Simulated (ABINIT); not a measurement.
# Bi2Te2S (Tetradymite) (R-3m) in ABINIT: equation of state

How stiff is Bi2Te2S (Tetradymite) in PBE, and what volume does it want? The cell is scaled to several volumes.

All numbers are computed with ABINIT 10.8.3 (patched build); they aren't measurements. Logs are shortened: lines on timing, memory, paths and dates and some standing lists are left out, and cuts for length are marked. The log counts tension as positive stress, the text compression.

### 1 The structure

The structure is trigonal, space group R-3m (No. 166). Conventional cell: a = 4.325 Å, b = 4.325 Å, c = 30.071 Å, α = 90.00°, β = 90.00°, γ = 120.00°. Bi (site symmetry 3m) has 3 S at 3.06 Å and 3 Te at 3.13 Å as nearest neighbours. Te (site symmetry 3m) has 3 Bi at 3.13 Å as nearest neighbours. S (site symmetry -3m) is surrounded by 6 Bi at 3.06 Å.

### 2 Equation of state, PBE

run.abi

```
# Datasets: one volume each
ndtset 7
scalecart1 3*0.9795861087
scalecart2 3*0.9864848297
scalecart3 3*0.9932883884
scalecart4 3*1.0000000000
scalecart5 3*1.0066227096
scalecart6 3*1.0131594038
scalecart7 3*1.0196128224

# Pseudopotentials
pp_dirpath "./"
pseudos "Bi.GGA_PBE-JTH.xml, Te.GGA_PBE-JTH.xml, S.GGA_PBE-JTH.xml"

# Structure
acell 3*1.0 Angstrom
rprim
     2.1627153757     1.2486443043    10.0235946449
    -2.1627153757     1.2486443043    10.0235946449
     0.0000000000    -2.4972886087    10.0235946449
ntypat 3
znucl 83 52 16
natom 5
typat 1 1 2 2 3
xred
     0.3920000000     0.3920000000     0.3920000000
     0.6080000000     0.6080000000     0.6080000000
     0.7880000000     0.7880000000     0.7880000000
     0.2120000000     0.2120000000     0.2120000000
     0.0000000000     0.0000000000     0.0000000000

# Plane-wave basis
ecut 598.650497 eV
pawecutdg 44.0
pawxcdev 0

# k points
kptopt 1
ngkpt 7 7 7
nshiftk 1
shiftk 0.0 0.0 0.0

# Exchange and correlation
ixc 11

# Bands and occupations
nband 29
occopt 3
tsmear 0.00183747

# SCF cycle
nstep 100
tolvrs 1.0e-9

# Output
iomode 3
prtwf 0
prtden 0
prteig 0
prtebands 0
```

Potentials or basis: JTH PAW PBE v2.0.

The run is started by

```console
mpirun --bind-to none -np 4 abinit run.abi > log 2>&1
```

run.abo:

```text
.Version 10.8.3 of ABINIT
 DATASET    1 : space group R-3 m (#166); Bravais hR (rhombohedral)
================================================================================
 Values of the parameters that define the memory need for DATASET  1.
     intxc =       0    ionmov =       0      iscf =      17    lmnmax =      18
     lnmax =       6     mgfft =      90  mpssoang =       3    mqgrid =    3001
     natom =       5  nloc_mem =       2    nspden =       1   nspinor =       1
    nsppol =       1      nsym =      12    n1xccc =       1    ntypat =       3
    occopt =       3   xclevel =       2
       mpw =        5139          nfft =      729000          nkpt =          44
Pmy_natom=         2
 PAW method is used; the additional fine FFT grid is defined by:
   mgfftf=       120    nfftf =   1728000
================================================================================
================================================================================
[... 77 lines left out ...]
================================================================================
 Values of the parameters that define the memory need for DATASET  7.
     intxc =       0    ionmov =       0      iscf =      17    lmnmax =      18
     lnmax =       6     mgfft =      90  mpssoang =       3    mqgrid =    3001
     natom =       5  nloc_mem =       2    nspden =       1   nspinor =       1
    nsppol =       1      nsym =      12    n1xccc =       1    ntypat =       3
    occopt =       3   xclevel =       2
       mpw =        5753          nfft =      729000          nkpt =          44
Pmy_natom=         2
 PAW method is used; the additional fine FFT grid is defined by:
   mgfftf=       120    nfftf =   1728000
================================================================================
================================================================================

--------------------------------------------------------------------------------
------------- Echo of variables that govern the present computation ------------
--------------------------------------------------------------------------------
 -outvars: echo values of preprocessed input variables --------
            acell      1.8897261259E+00  1.8897261259E+00  1.8897261259E+00 Bohr
              amu      2.08980370E+02  1.27600000E+02  3.20660000E+01
             ecut      2.20000000E+01 Hartree
              ixc          11
           jdtset        1    2    3    4    5    6    7
         kptrlatt        7    0    0      0    7    0      0    0    7
          kptrlen1     5.60491317E+01
          kptrlen2     5.64438569E+01
          kptrlen3     5.68331371E+01
          kptrlen4     5.72171565E+01
          kptrlen5     5.75960891E+01
          kptrlen6     5.79701001E+01
          kptrlen7     5.83393464E+01
            natom           5
            nband          29
           ndtset           7
            ngfft          90      90      90
          ngfftdg         120     120     120
             nkpt          44
            nstep         100
             nsym          12
           ntypat           3
           occopt           3
        pawecutdg      4.40000000E+01 Hartree
         pawxcdev           0
           prtden           0
        prtebands           0
           prteig           0
            prtwf           0
            rprim1     2.1185659391E+00  1.2231546152E+00  9.8189740734E+00
                      -2.1185659391E+00  1.2231546152E+00  9.8189740734E+00
                       0.0000000000E+00 -2.4463092305E+00  9.8189740734E+00
            rprim2     2.1334859091E+00  1.2317686639E+00  9.8881240563E+00
                      -2.1334859091E+00  1.2317686639E+00  9.8881240563E+00
                       0.0000000000E+00 -2.4635373279E+00  9.8881240563E+00
            rprim3     2.1482000701E+00  1.2402638887E+00  9.9563201708E+00
                      -2.1482000701E+00  1.2402638887E+00  9.9563201708E+00
                       0.0000000000E+00 -2.4805277775E+00  9.9563201708E+00
            rprim4     2.1627153757E+00  1.2486443043E+00  1.0023594645E+01
                      -2.1627153757E+00  1.2486443043E+00  1.0023594645E+01
                       0.0000000000E+00 -2.4972886087E+00  1.0023594645E+01
            rprim5     2.1770384116E+00  1.2569137129E+00  1.0089978001E+01
                      -2.1770384116E+00  1.2569137129E+00  1.0089978001E+01
                       0.0000000000E+00 -2.5138274259E+00  1.0089978001E+01
            rprim6     2.1911754206E+00  1.2650757189E+00  1.0155499174E+01
                      -2.1911754206E+00  1.2650757189E+00  1.0155499174E+01
                       0.0000000000E+00 -2.5301514379E+00  1.0155499174E+01
            rprim7     2.2051323283E+00  1.2731337433E+00  1.0220185626E+01
                      -2.2051323283E+00  1.2731337433E+00  1.0220185626E+01
                       0.0000000000E+00 -2.5462674867E+00  1.0220185626E+01
          spgroup         166
           tolvrs      1.00000000E-09
           tsmear      1.83747000E-03 Hartree
            typat      1  1  2  2  3
           useylm           1
           xangst1     1.7392943845E-16 -3.8399901193E-11  1.1547113510E+01
                      -5.6634672978E-17 -5.9558837255E-11  1.7909808710E+01
                       3.1987142710E-16 -7.7191316705E-11  2.3212054709E+01
                      -2.5861341499E-17 -2.0767232482E-11  6.2448675107E+00
                       0.0000000000E+00  0.0000000000E+00  0.0000000000E+00
           xangst2    -1.6666818540E-17 -3.8670085493E-11  1.1628433890E+01
                       1.4804189943E-17 -5.9978362335E-11  1.8035938279E+01
                       4.3823973242E-17 -7.7735046832E-11  2.3375525269E+01
                       1.3063870486E-17 -2.0913478999E-11  6.2888468998E+00
                       0.0000000000E+00  0.0000000000E+00  0.0000000000E+00
           xangst3     1.5813295511E-16 -3.8936739057E-11  1.1708632521E+01
                       8.3861391457E-17 -6.0391748170E-11  1.8160327992E+01
                      -3.2820359312E-16 -7.8270700281E-11  2.3536740884E+01
                      -1.9054897890E-17 -2.1057659348E-11  6.3322196286E+00
                       0.0000000000E+00  0.0000000000E+00  0.0000000000E+00
           xangst4    -3.7579508640E-17 -3.9200332498E-11  1.1787747302E+01
                       2.9917881720E-17 -6.0800491460E-11  1.8283036632E+01
[... 38 lines left out ...]
            xcart5     2.4814024772E-17 -7.4568349416E-11  2.2423138966E+01
                       6.5397703897E-16 -1.1565672246E-10  3.4778746151E+01
                      -2.0576230336E-16 -1.4989783132E-10  4.5075085472E+01
                      -9.9536770781E-18 -4.0327684646E-11  1.2126799645E+01
                       0.0000000000E+00  0.0000000000E+00  0.0000000000E+00
            xcart6     4.4051140099E-17 -7.5052637983E-11  2.2568747843E+01
                      -6.7485967314E-17 -1.1640758643E-10  3.5004588491E+01
                       1.3692785125E-16 -1.5087102562E-10  4.5367789031E+01
                      -6.1057789614E-17 -4.0589510176E-11  1.2205547303E+01
                       0.0000000000E+00  0.0000000000E+00  0.0000000000E+00
            xcart7     2.2062915868E-17 -7.5530120647E-11  2.2712501705E+01
                       1.8143028733E-16 -1.1714877311E-10  3.5227553665E+01
                       1.0156289545E-16 -1.5183065369E-10  4.5656763632E+01
                       1.4097257442E-17 -4.0847664054E-11  1.2283291738E+01
                       0.0000000000E+00  0.0000000000E+00  0.0000000000E+00
             xred      3.9200000000E-01  3.9200000000E-01  3.9200000000E-01
                       6.0800000000E-01  6.0800000000E-01  6.0800000000E-01
                       7.8800000000E-01  7.8800000000E-01  7.8800000000E-01
                       2.1200000000E-01  2.1200000000E-01  2.1200000000E-01
                       0.0000000000E+00  0.0000000000E+00  0.0000000000E+00
            znucl       83.00000   52.00000   16.00000

================================================================================

 chkinp: Checking input parameters for consistency, jdtset=   1.

 chkinp: Checking input parameters for consistency, jdtset=   2.
[... 35 lines left out ...]
 getcut: wavevector=  0.0000  0.0000  0.0000  ngfft=  90  90  90
         ecut(hartree)=     22.000   => boxcut(ratio)=   2.22909

 getcut : COMMENT -
  Note that boxcut > 2.2 ; recall that boxcut=Gcut(box)/Gcut(sphere) = 2
  is sufficient for exact treatment of convolution.
  Such a large boxcut is a waste : you could raise ecut
  e.g. ecut=   27.328539 Hartrees makes boxcut=2

 Fine grid specifications (used for densities):

 getcut: wavevector=  0.0000  0.0000  0.0000  ngfft= 120 120 120
         ecut(hartree)=     44.000   => boxcut(ratio)=   2.10175

--- Pseudopotential description ------------------------------------------------
- pspini: atom type   1  psp file is ./Bi.GGA_PBE-JTH.xml
 Pseudopotential format is: paw10
 basis_size (lnmax)=  6 (lmn_size= 18), orbitals=   0   0   1   1   2   2
 Spheres core radius: rc_sph= 2.41230754
 Shapefunction is BESSEL type: shapef(r,l)=aa(1,l)*jl(q(1,l)*r)+aa(2,l)*jl(q(2,l)*r)
 Radius for shape functions =  2.20555141
 Compensation charge density is not taken into account in XC energy/potential

- pspini: atom type   2  psp file is ./Te.GGA_PBE-JTH.xml
 Pseudopotential format is: paw10
 basis_size (lnmax)=  4 (lmn_size=  8), orbitals=   0   0   1   1
 Spheres core radius: rc_sph= 2.31107438
 Shapefunction is SIN type: shapef(r)=[sin(pi*r/rshp)/(pi*r/rshp)]**2
 Radius for shape functions =  2.10488624
 Compensation charge density is not taken into account in XC energy/potential

- pspini: atom type   3  psp file is ./S.GGA_PBE-JTH.xml
 Pseudopotential format is: paw10
 basis_size (lnmax)=  4 (lmn_size=  8), orbitals=   0   0   1   1
 Spheres core radius: rc_sph= 1.90380259
 Shapefunction is SIN type: shapef(r)=[sin(pi*r/rshp)/(pi*r/rshp)]**2
 Radius for shape functions =  1.40128485
 Compensation charge density is not taken into account in XC energy/potential

   1.34156329E+04                                ecore*ucvol(ha*bohr**3)
--------------------------------------------------------------------------------

================================================================================

--- !BeginCycle
iteration_state: {dtset: 1, }
solver: {iscf: 17, nstep: 100, nline: 4, wfoptalg: 10, }
tolerances: {tolvrs: 1.00E-09, }
...
[... 200 lines left out ...]
 getcut: wavevector=  0.0000  0.0000  0.0000  ngfft=  90  90  90
         ecut(hartree)=     22.000   => boxcut(ratio)=   2.21350

 getcut : COMMENT -
  Note that boxcut > 2.2 ; recall that boxcut=Gcut(box)/Gcut(sphere) = 2
  is sufficient for exact treatment of convolution.
  Such a large boxcut is a waste : you could raise ecut
  e.g. ecut=   26.947646 Hartrees makes boxcut=2

 Fine grid specifications (used for densities):

 getcut: wavevector=  0.0000  0.0000  0.0000  ngfft= 120 120 120
         ecut(hartree)=     44.000   => boxcut(ratio)=   2.08705
--------------------------------------------------------------------------------
[... 1261 lines left out ...]
-Cartesian components of stress tensor (GPa)         [Pressure= -3.9650E+00 GPa]
- sigma(1 1)=  3.66922088E+00  sigma(3 2)=  9.84607188E-10
- sigma(2 2)=  3.66922088E+00  sigma(3 1)=  0.00000000E+00
- sigma(3 3)=  4.55666148E+00  sigma(2 1)=  0.00000000E+00

== END DATASET(S) ==============================================================
================================================================================

 -outvars: echo values of variables after computation  --------
            acell      1.8897261259E+00  1.8897261259E+00  1.8897261259E+00 Bohr
           etotal1    -1.7132507093E+02
           etotal2    -1.7132584288E+02
           etotal3    -1.7132575380E+02
           etotal4    -1.7132489622E+02
           etotal5    -1.7132335378E+02
           etotal6    -1.7132120022E+02
           etotal7    -1.7131850239E+02
            fcart1    -6.1592753716E-19  9.3568012156E-20  4.9059774078E-03
                      -4.2369004642E-19 -4.4051270735E-19 -4.9059774078E-03
                       1.0107775925E-18  2.2286009894E-18 -6.5622141958E-03
                      -3.1871295516E-19 -8.4082220865E-19  6.5622141958E-03
                       3.4755294620E-19 -1.0408340856E-18 -1.7347234760E-19
            fcart2    -7.2956496176E-20  1.7670609351E-18  6.1452700473E-03
                       7.2956496176E-20 -1.7719334483E-19 -6.1452700473E-03
                      -1.5015488186E-18 -3.2586068278E-18 -9.1375135076E-03
                       1.5015488186E-18  8.7380544238E-19  9.1375135076E-03
                      -0.0000000000E+00  7.9493379515E-19 -0.0000000000E+00
[... 80 lines left out ...]
           xangst5     1.3131016411E-17 -3.9459871139E-11  1.1865814130E+01
                       3.4606974524E-16 -6.1202901774E-11  1.8404119875E+01
                      -1.0888472173E-16 -7.9322516246E-11  2.3852707995E+01
                      -5.2672590709E-18 -2.1340491669E-11  6.4172260089E+00
                       0.0000000000E+00  0.0000000000E+00  0.0000000000E+00
           xangst6     2.3310859439E-17 -3.9716145612E-11  1.1942867029E+01
                      -3.5712035934E-17 -6.1600241874E-11  1.8523630494E+01
                       7.2459098372E-17 -7.9837508489E-11  2.4007600048E+01
                      -3.2310390790E-17 -2.1479043772E-11  6.4588974749E+00
                       0.0000000000E+00  0.0000000000E+00  0.0000000000E+00
           xangst7     1.1675192276E-17 -3.9968818556E-11  1.2018938297E+01
                       9.6008773358E-17 -6.1992460973E-11  1.8641618583E+01
                       5.3744769710E-17 -8.0345321795E-11  2.4160518821E+01
                       7.4599473693E-18 -2.1615652922E-11  6.5000380584E+00
                       0.0000000000E+00  0.0000000000E+00  0.0000000000E+00
             xred      3.9200000000E-01  3.9200000000E-01  3.9200000000E-01
                       6.0800000000E-01  6.0800000000E-01  6.0800000000E-01
                       7.8800000000E-01  7.8800000000E-01  7.8800000000E-01
                       2.1200000000E-01  2.1200000000E-01  2.1200000000E-01
                       0.0000000000E+00  0.0000000000E+00  0.0000000000E+00
 Calculation completed.
```

Wall time 44 min (4 MPI ranks of Arm Neoverse V2, shared host); peak memory 3.3 GiB.

Results:

- Equilibrium volume: 31.43 Å³/atom
- Bulk modulus at fixed shape and positions: 53 GPa
- Pressure derivative of the bulk modulus: 4.6

Energy against volume, from the lowest point:
| volume (Å³/atom) | energy (meV/atom) |
| --- | --- |
| 30.533 | 4.20 |
| 31.183 | 0.00 |
| 31.832 | 0.48 |
| 32.482 | 5.15 |
| 33.132 | 13.55 |
| 33.781 | 25.27 |
| 34.431 | 39.95 |

Caveat: pressures at fixed basis lie under the slope of the energies; the cell was scaled at fixed shape and fractional positions, which overstates the stiffness of a crystal with free parameters, most of all of layers and chains.
